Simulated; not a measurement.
Level of theory: DFT PBEsol, scalar-relativistic, plane waves, PAW. All cells share a 420 eV cutoff and Γ-centred k meshes spaced at most 0.3 Å⁻¹ (0.19 for metals, 2π included).

All energies are static (0 K, no zero-point motion). The comparison covers the computed candidates alone. The k mesh leaves about 4 meV/atom of noise in metals. Spin–orbit coupling is left out. No run is spin-polarised.

13 distinct structures were compared, and 2 of them are shown here.

Problem. Which of these relaxed structures of Re is the lowest in energy?
A.

```xyz
1
Lattice="0.0000 1.9401 1.9401 1.9401 0.0000 1.9401 1.9401 1.9401 0.0000" Properties=species:S:1:pos:R:3 pbc="T T T"
Re    1.9401    1.9401    1.9401
```

B.

```xyz
2
Lattice="2.7506 0.0000 0.0000 -1.3753 2.3821 0.0000 0.0000 0.0000 4.4419" Properties=species:S:1:pos:R:3 pbc="T T T"
Re    0.0000    1.5881    1.1105
Re    1.3753    0.7940    3.3314
```

Solution. B. The P6_3/mmc (No. 194) one; the other lies 68 meV/atom higher.

Run times: 23 of the runs behind this (PBEsol cell relaxation) took 9.2 s to 6.4 min of wall time each (median 34 s), on 1 to 4 threads of Arm Neoverse V1 or Intel Xeon at 2.5 GHz (Skylake/Cascade Lake), where recorded. Some hosts were shared, and the program was a development build.
